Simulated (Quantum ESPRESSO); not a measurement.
# CuPd (Skaergaardite) (Pm-3m) in Quantum ESPRESSO: equation of state, part 2 of 2

Quantum ESPRESSO 7.5. The steps go on from the part before.

### Step 3. Single point, PBEsol, 12.81 Å³/atom

pw.in

```
&CONTROL
  calculation = 'scf'
  prefix = 'pwscf'
  outdir = './tmp'
  pseudo_dir = './pseudo'
  tprnfor = .true.
  tstress = .true.
  disk_io = 'nowf'
/
&SYSTEM
  ibrav = 0
  nat = 2
  ntyp = 2
  ecutwfc = 56
  ecutrho = 448
  nbnd = 25
  occupations = 'smearing'
  smearing = 'fd'
  degauss = 0.00367493
/
&ELECTRONS
  conv_thr = 4d-10
  electron_maxstep = 120
  mixing_beta = 0.5
/
ATOMIC_SPECIES
Pd   106.4200 pd_pbesol_v1.4.uspp.F.UPF
Cu    63.5460 cu_pbesol_v1.2.uspp.F.UPF
CELL_PARAMETERS angstrom
   2.9476166712    0.0000000000    0.0000000000
   0.0000000000    2.9476166712    0.0000000000
   0.0000000000    0.0000000000    2.9476166712
ATOMIC_POSITIONS crystal
Pd     0.5000000000    0.5000000000    0.5000000000
Cu     0.0000000000    0.0000000000    0.0000000000
K_POINTS automatic
9 9 9 0 0 0
```

Potentials or basis: GBRV 1.5 PBEsol.

Launch:

```
> OMP_NUM_THREADS=1 mpirun -n 2 pw.x -nk 2 -in pw.in > pw.out
```

pw.out:

```text
This program is part of the open-source Quantum ESPRESSO suite
     for quantum simulation of materials; please cite
[... 6 lines left out ...]
     using ibrav=0 with symmetry is DISCOURAGED, use correct ibrav instead

     K-points division:     npool     =       2
     Subspace diagonalization in iterative solution of the eigenvalue problem:
     a serial algorithm will be used

     G-vector sticks info
     --------------------
     sticks:   dense  smooth     PW     G-vecs:    dense   smooth      PW
     Sum        1101     553    177                27633     9795    1743

     Using Slab Decomposition

     bravais-lattice index     =            0
     lattice parameter (alat)  =       5.5702  a.u.
     unit-cell volume          =     172.8262 (a.u.)^3
     number of atoms/cell      =            2
     number of atomic types    =            2
     number of electrons       =        35.00
     number of Kohn-Sham states=           25
     kinetic-energy cutoff     =      56.0000  Ry
     charge density cutoff     =     448.0000  Ry
     scf convergence threshold =      4.0E-10
     mixing beta               =       0.5000
     number of iterations used =            8  plain     mixing
     Exchange-correlation= SLA  PW   PSX  PSC
                           (   1   4  10   8   0   0   0)

     celldm(1)=   5.570188  celldm(2)=   0.000000  celldm(3)=   0.000000
     celldm(4)=   0.000000  celldm(5)=   0.000000  celldm(6)=   0.000000

     crystal axes: (cart. coord. in units of alat)
               a(1) = (   1.000000   0.000000   0.000000 )
               a(2) = (   0.000000   1.000000   0.000000 )
               a(3) = (   0.000000   0.000000   1.000000 )

     reciprocal axes: (cart. coord. in units 2 pi/alat)
               b(1) = (  1.000000  0.000000  0.000000 )
               b(2) = (  0.000000  1.000000  0.000000 )
               b(3) = (  0.000000  0.000000  1.000000 )

     PseudoPot. # 1 for Pd read from file:
     pd_pbesol_v1.4.uspp.F.UPF
     Pseudo is Ultrasoft + core correction, Zval = 16.0
     Generated by new atomic code, or converted to UPF format
     Using radial grid of  887 points,  6 beta functions with:
                l(1) =   0
                l(2) =   0
                l(3) =   1
                l(4) =   1
                l(5) =   2
                l(6) =   2
     Q(r) pseudized with  8 coefficients,  rinner =    1.130   1.130   1.130
                                                       1.130   1.130

     PseudoPot. # 2 for Cu read from file:
     cu_pbesol_v1.2.uspp.F.UPF
     Pseudo is Ultrasoft + core correction, Zval = 19.0
     Generated by new atomic code, or converted to UPF format
     Using radial grid of  867 points,  6 beta functions with:
                l(1) =   0
                l(2) =   0
                l(3) =   1
                l(4) =   1
                l(5) =   2
                l(6) =   2
     Q(r) pseudized with  8 coefficients,  rinner =    1.150   1.150   1.150
                                                       1.150   1.150

     atomic species   valence    mass     pseudopotential
     Pd               16.00   106.42000     Pd( 1.00)
     Cu               19.00    63.54600     Cu( 1.00)

     48 Sym. Ops., with inversion, found

   Cartesian axes

     site n.     atom                  positions (alat units)
         1        Pd     tau(   1) = (   0.5000000   0.5000000   0.5000000  )
         2        Cu     tau(   2) = (   0.0000000   0.0000000   0.0000000  )

     number of k points=    35  Fermi-Dirac smearing, width (Ry)=  0.0037
                       cart. coord. in units 2pi/alat
        k(    1) = (   0.0000000   0.0000000   0.0000000), wk =   0.0027435
        k(    2) = (   0.0000000   0.0000000   0.1111111), wk =   0.0164609
        k(    3) = (   0.0000000   0.0000000   0.2222222), wk =   0.0164609
        k(    4) = (   0.0000000   0.0000000   0.3333333), wk =   0.0164609
        k(    5) = (   0.0000000   0.0000000   0.4444444), wk =   0.0164609
        k(    6) = (   0.0000000   0.1111111   0.1111111), wk =   0.0329218
[... 27 lines left out ...]
        k(   34) = (   0.3333333   0.4444444   0.4444444), wk =   0.0658436
        k(   35) = (   0.4444444   0.4444444   0.4444444), wk =   0.0219479

     Dense  grid:    27633 G-vectors     FFT dimensions: (  40,  40,  40)

     Smooth grid:     9795 G-vectors     FFT dimensions: (  27,  27,  27)

     Initial potential from superposition of free atoms

     starting charge      33.5000, renormalised to      35.0000

     negative rho (up, down):  7.503E-02 0.000E+00
     Starting wfcs are   25 randomized atomic wfcs

     Self-consistent Calculation

     iteration #  1     ecut=    56.00 Ry     beta= 0.50
     Davidson diagonalization with overlap
     ethr =  1.00E-02,  avg # of iterations =  4.5

     negative rho (up, down):  7.365E-02 0.000E+00

     total energy              =    -600.44013043 Ry
     estimated scf accuracy    <       4.37380202 Ry

     iteration #  2     ecut=    56.00 Ry     beta= 0.50
     Davidson diagonalization with overlap
     ethr =  1.00E-02,  avg # of iterations =  2.0

     negative rho (up, down):  7.509E-02 0.000E+00

     total energy              =    -601.82322035 Ry
     estimated scf accuracy    <       2.05621225 Ry

     iteration #  3     ecut=    56.00 Ry     beta= 0.50
     Davidson diagonalization with overlap
     ethr =  5.87E-03,  avg # of iterations =  2.1

     negative rho (up, down):  7.503E-02 0.000E+00

     total energy              =    -602.12535788 Ry
     estimated scf accuracy    <       0.27462259 Ry

     iteration #  4     ecut=    56.00 Ry     beta= 0.50
     Davidson diagonalization with overlap
     ethr =  7.85E-04,  avg # of iterations =  1.6
[... 46 lines left out ...]
     negative rho (up, down):  7.542E-02 0.000E+00

     total energy              =    -602.17015444 Ry
     estimated scf accuracy    <          9.0E-09 Ry

     iteration # 10     ecut=    56.00 Ry     beta= 0.50
     Davidson diagonalization with overlap
     ethr =  2.57E-11,  avg # of iterations =  3.0

     negative rho (up, down):  7.542E-02 0.000E+00

     total energy              =    -602.17015444 Ry
     estimated scf accuracy    <          2.0E-09 Ry

     iteration # 11     ecut=    56.00 Ry     beta= 0.50
     Davidson diagonalization with overlap
     ethr =  5.77E-12,  avg # of iterations =  2.0

     negative rho (up, down):  7.542E-02 0.000E+00

     End of self-consistent calculation

          k = 0.0000 0.0000 0.0000 (  1237 PWs)   bands (ev):

   -93.6031 -51.1487 -51.1487 -51.1487 -31.7184 -31.7184 -31.7184   9.6894
    13.0338  13.0338  15.2851  15.2851  15.2851  16.6968  16.6968  17.7417
    17.7417  17.7417  26.9574  26.9574  26.9574  34.2713  34.2713  35.4805
    40.6613

          k = 0.0000 0.0000 0.1111 (  1233 PWs)   bands (ev):

   -93.6031 -51.1499 -51.1486 -51.1486 -31.7312 -31.7174 -31.7174   9.9351
    13.1335  13.1598  15.2826  15.2826  15.3513  16.5921  16.7385  17.5096
    17.5096  17.6683  25.5981  27.4656  27.4656  34.1085  34.6770  36.7724
    40.1824

          k = 0.0000 0.0000 0.2222 (  1237 PWs)   bands (ev):

   -93.6029 -51.1528 -51.1483 -51.1483 -31.7635 -31.7151 -31.7151  10.6385
    13.4203  13.4753  15.2915  15.2915  15.5415  16.2911  16.8528  16.9671
    16.9671  17.4598  23.1122  28.8274  28.8274  33.6911  34.7182  39.4097
    40.0478

          k = 0.0000 0.0000 0.3333 (  1221 PWs)   bands (ev):

   -93.6027 -51.1561 -51.1480 -51.1480 -31.8001 -31.7125 -31.7125  11.6830
    13.7793  13.8528  15.3532  15.3532  15.8271  15.8405  16.3749  16.3749
    17.0145  17.1532  20.7830  30.7544  30.7544  33.2206  34.7511  38.0230
    38.0230

          k = 0.0000 0.0000 0.4444 (  1230 PWs)   bands (ev):
[... 195 lines left out ...]
          k = 0.3333 0.3333 0.4444 (  1220 PWs)   bands (ev):

   -93.6018 -51.1572 -51.1549 -51.1547 -31.8070 -31.7822 -31.7821  13.3116
    13.9097  14.0375  14.8555  14.8615  15.2916  16.5775  16.6176  17.0982
    17.4336  21.0872  22.8592  26.0707  26.8384  28.9118  29.0707  31.9568
    34.8700

          k = 0.3333 0.4444 0.4444 (  1218 PWs)   bands (ev):

   -93.6017 -51.1570 -51.1570 -51.1546 -31.8049 -31.8048 -31.7802  13.3243
    13.8818  13.8928  14.6766  15.2918  15.3218  16.5825  16.5825  17.2765
    17.5651  22.4230  23.6459  24.8829  26.2358  28.1744  30.0495  30.2248
    32.7298

          k = 0.4444 0.4444 0.4444 (  1235 PWs)   bands (ev):

   -93.6016 -51.1568 -51.1568 -51.1568 -31.8029 -31.8029 -31.8029  13.6125
    13.7483  13.7483  15.0800  15.0800  15.0908  16.5774  16.5774  17.5770
    17.5770  23.8933  24.8843  25.5884  25.5884  28.1119  28.1119  28.5168
    30.5578

     the Fermi energy is    17.8492 ev

!    total energy              =    -602.17015444 Ry
     estimated scf accuracy    <          7.0E-11 Ry
     smearing contrib. (-TS)   =      -0.00100836 Ry
     internal energy E=F+TS    =    -602.16914608 Ry

     The total energy is F=E-TS. E is the sum of the following terms:
     one-electron contribution =    -314.48489972 Ry
     hartree contribution      =     183.75570348 Ry
     xc contribution           =     -69.62415429 Ry
     ewald contribution        =    -401.81579556 Ry

     convergence has been achieved in  11 iterations

     negative rho (up, down):  7.542E-02 0.000E+00

     Forces acting on atoms (cartesian axes, Ry/au):

     atom    1 type  1   force =     0.00000000    0.00000000    0.00000000
     atom    2 type  2   force =     0.00000000    0.00000000    0.00000000

     Total force =     0.000000     Total SCF correction =     0.000000

     Computing stress (Cartesian axis) and pressure

     negative rho (up, down):  7.542E-02 0.000E+00
          total   stress  (Ry/bohr**3)                   (kbar)     P=       31.90
   0.00021686   0.00000000   0.00000000           31.90        0.00        0.00
   0.00000000   0.00021686   0.00000000            0.00       31.90        0.00
   0.00000000   0.00000000   0.00021686            0.00        0.00       31.90

=------------------------------------------------------------------------------=
   JOB DONE.
=------------------------------------------------------------------------------=
```

Wall time 12 s (2 MPI ranks of Arm Neoverse V2, shared host); peak memory 0.2 GiB.

What came out:

```
Free energy            : -8192.9423 eV
Pressure               : 3.2 GPa
Band gap on the k mesh : none (metal or under the smearing width)
```

### Step 4. Single point, PBEsol, 13.07 Å³/atom

pw.in, as its differences from that of step 3:

```diff
@@ -29,5 +29,5 @@
 CELL_PARAMETERS angstrom
-   2.9476166712    0.0000000000    0.0000000000
-   0.0000000000    2.9476166712    0.0000000000
-   0.0000000000    0.0000000000    2.9476166712
+   2.9679457045    0.0000000000    0.0000000000
+   0.0000000000    2.9679457045    0.0000000000
+   0.0000000000    0.0000000000    2.9679457045
 ATOMIC_POSITIONS crystal
```

Launch:

```
> OMP_NUM_THREADS=1 mpirun -n 2 pw.x -nk 2 -in pw.in > pw.out
```

It took 12 s on 2 MPI ranks of Arm Neoverse V2, shared host; peak memory 0.2 GiB.

Results (log left out):

- Free energy: -8192.9472 eV
- Pressure: -0.8 GPa
- Band gap on the k mesh: none (metal or under the smearing width)

### Step 5. Single point, PBEsol, 13.34 Å³/atom

pw.in, as its differences from that of step 4:

```diff
@@ -29,5 +29,5 @@
 CELL_PARAMETERS angstrom
-   2.9679457045    0.0000000000    0.0000000000
-   0.0000000000    2.9679457045    0.0000000000
-   0.0000000000    0.0000000000    2.9679457045
+   2.9880000000    0.0000000000    0.0000000000
+   0.0000000000    2.9880000000    0.0000000000
+   0.0000000000    0.0000000000    2.9880000000
 ATOMIC_POSITIONS crystal
```

Launch:

```
> OMP_NUM_THREADS=1 mpirun -n 2 pw.x -nk 2 -in pw.in > pw.out
```

Run time: 12 s. Hardware: 2 MPI ranks of Arm Neoverse V2, shared host; peak memory 0.2 GiB.

It converged, with:

```
Free energy            : -8192.9395 eV
Pressure               : -4.3 GPa
Band gap on the k mesh : none (metal or under the smearing width)
```

### Step 6. Single point, PBEsol, 13.61 Å³/atom

pw.in, as its differences from that of step 5:

```diff
@@ -29,5 +29,5 @@
 CELL_PARAMETERS angstrom
-   2.9880000000    0.0000000000    0.0000000000
-   0.0000000000    2.9880000000    0.0000000000
-   0.0000000000    0.0000000000    2.9880000000
+   3.0077886562    0.0000000000    0.0000000000
+   0.0000000000    3.0077886562    0.0000000000
+   0.0000000000    0.0000000000    3.0077886562
 ATOMIC_POSITIONS crystal
```

Potentials or basis: GBRV 1.5 PBEsol.

Launch:

```
> OMP_NUM_THREADS=1 mpirun -n 2 pw.x -nk 2 -in pw.in > pw.out
```

Run time: 12 s. Hardware: 2 MPI ranks of Arm Neoverse V2, shared host; peak memory 0.22 GiB.

The run converged. Its results:

- Free energy: -8192.9209 eV
- Pressure: -7.4 GPa
- Band gap on the k mesh: none (metal or under the smearing width)

### Step 7. Single point, PBEsol, 13.87 Å³/atom

pw.in, as its differences from that of step 6:

```diff
@@ -29,5 +29,5 @@
 CELL_PARAMETERS angstrom
-   3.0077886562    0.0000000000    0.0000000000
-   0.0000000000    3.0077886562    0.0000000000
-   0.0000000000    0.0000000000    3.0077886562
+   3.0273202986    0.0000000000    0.0000000000
+   0.0000000000    3.0273202986    0.0000000000
+   0.0000000000    0.0000000000    3.0273202986
 ATOMIC_POSITIONS crystal
```

Launch:

```
> OMP_NUM_THREADS=1 mpirun -n 2 pw.x -nk 2 -in pw.in > pw.out
```

Wall time 12 s (2 MPI ranks of Arm Neoverse V2, shared host); peak memory 0.22 GiB.

Results (log left out):

```
Free energy            : -8192.8927 eV
Pressure               : -10.1 GPa
Band gap on the k mesh : none (metal or under the smearing width)
```

### Step 8. Single point, PBEsol, 14.14 Å³/atom

pw.in, as its differences from that of step 7:

```diff
@@ -29,5 +29,5 @@
 CELL_PARAMETERS angstrom
-   3.0273202986    0.0000000000    0.0000000000
-   0.0000000000    3.0273202986    0.0000000000
-   0.0000000000    0.0000000000    3.0273202986
+   3.0466031134    0.0000000000    0.0000000000
+   0.0000000000    3.0466031134    0.0000000000
+   0.0000000000    0.0000000000    3.0466031134
 ATOMIC_POSITIONS crystal
```

Launch:

```
> OMP_NUM_THREADS=1 mpirun -n 2 pw.x -nk 2 -in pw.in > pw.out
```

Run time: 14 s. Hardware: 2 MPI ranks of Arm Neoverse V2, shared host; peak memory 0.22 GiB.

The run converged. Its results:

```
Free energy            : -8192.8561 eV
Pressure               : -12.4 GPa
Band gap on the k mesh : none (metal or under the smearing width)
```

### Step 9. Equation of state, PBEsol

Potentials or basis: GBRV 1.5 PBEsol.

This step only gathers the single runs of the series.

Results:

| Quantity | Value |
| --- | --- |
| Equilibrium volume | 13.04 Å³/atom |
| Bulk modulus | 185 GPa |
| Pressure derivative of the bulk modulus | 5.3 |

Energy against volume, from the lowest point:
| volume (Å³/atom) | energy (meV/atom) |
| --- | --- |
| 12.538 | 11.87 |
| 12.805 | 2.41 |
| 13.072 | 0.00 |
| 13.339 | 3.81 |
| 13.605 | 13.11 |
| 13.872 | 27.21 |
| 14.139 | 45.52 |
